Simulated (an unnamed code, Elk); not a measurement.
Density of states of CsAu

```cif
data_structure
_symmetry_space_group_name_H-M 'Pm-3m'
_symmetry_Int_Tables_number 221
_cell_length_a 4.2580
_cell_length_b 4.2580
_cell_length_c 4.2580
_cell_angle_alpha 90.000
_cell_angle_beta 90.000
_cell_angle_gamma 90.000
_cell_volume 77.20
loop_
_atom_site_label
_atom_site_type_symbol
_atom_site_symmetry_multiplicity
_atom_site_Wyckoff_symbol
_atom_site_fract_x
_atom_site_fract_y
_atom_site_fract_z
_atom_site_occupancy
Cs1 Cs 1 b 0.50000 0.50000 0.50000 1
Au1 Au 1 a 0.00000 0.00000 0.00000 1
```

The runs use the primitive cell with vectors (4.258, 0.000, 0.000), (0.000, 4.258, 0.000), (0.000, 0.000, 4.258) Å, to which the k mesh refers.

The structure is an experimental refinement, used without relaxation.

No spin–orbit coupling, which matters for the heavy atoms here.

All numbers below come from Elk 11.2.3 with local patches, DFT, PBE, all-electron APW+lo, Dirac cores, scalar-relativistic bands.

Settings: a Γ-centred 8×8×8 k mesh, Fermi–Dirac smearing of 0.0272 eV, R·Kmax = 8 on the mean sphere radius, lmax = 10, no spin polarisation; Elk's stock basis has no local orbital for empty d or f shells, so empty levels can lie too high; the unnamed code's LAPW agrees with Elk's plain run of this crystal within 0.15 eV in the gap (where the two part, Elk's levels and gaps are left out).

States per eV and cell, averaged over 0.6 eV, from -3.3 to 3.4 eV, with energies (bin centres) from the valence-band top; empty bins are left out. The partial columns, the largest 4 alone, are parts inside the muffin-tin spheres by angular momentum, or the part between the spheres (interstitial), summed over atoms of an element.

```json
{"E (eV)": "-3.1", "total": "0.02", "Au d": "0.00", "interstitial": "0.01", "Au s": "0.01", "Au p": "0.00"}
{"E (eV)": "-2.5", "total": "6.26", "Au d": "5.22", "interstitial": "0.78", "Au s": "0.18", "Au p": "0.00"}
{"E (eV)": "-2.0", "total": "11.51", "Au d": "10.01", "interstitial": "1.11", "Au s": "0.22", "Au p": "0.01"}
{"E (eV)": "-1.4", "total": "1.80", "Au d": "0.31", "interstitial": "0.61", "Au s": "0.75", "Au p": "0.01"}
{"E (eV)": "-0.8", "total": "1.11", "Au d": "0.14", "interstitial": "0.39", "Au s": "0.51", "Au p": "0.01"}
{"E (eV)": "-0.2", "total": "0.04", "Au d": "0.00", "interstitial": "0.02", "Au s": "0.02", "Au p": "0.00"}
{"E (eV)": "0.9", "total": "0.01", "Au d": "0.00", "interstitial": "0.01", "Au s": "0.00", "Au p": "0.00"}
{"E (eV)": "1.5", "total": "0.24", "Au d": "0.00", "interstitial": "0.16", "Au s": "0.00", "Au p": "0.04"}
{"E (eV)": "2.1", "total": "1.14", "Au d": "0.02", "interstitial": "0.75", "Au s": "0.01", "Au p": "0.20"}
{"E (eV)": "2.7", "total": "2.02", "Au d": "0.05", "interstitial": "1.30", "Au s": "0.02", "Au p": "0.36"}
{"E (eV)": "3.2", "total": "1.36", "Au d": "0.04", "interstitial": "0.84", "Au s": "0.02", "Au p": "0.24"}
```

Question: Which of the resolved shells contributes most in the top eV of the valence band?

Answer: Au s, with 49 % of all states there; Au d follows with 10 %.

Question: Where is the centre of the filled Au d states between -14 eV and the top of the filled states?

Answer: -2.16 eV from the valence-band top.

Wall-clock with 2 atoms in the input: unnamed code, 29 s, on one thread (processor not recorded). The unnamed code was a development build.
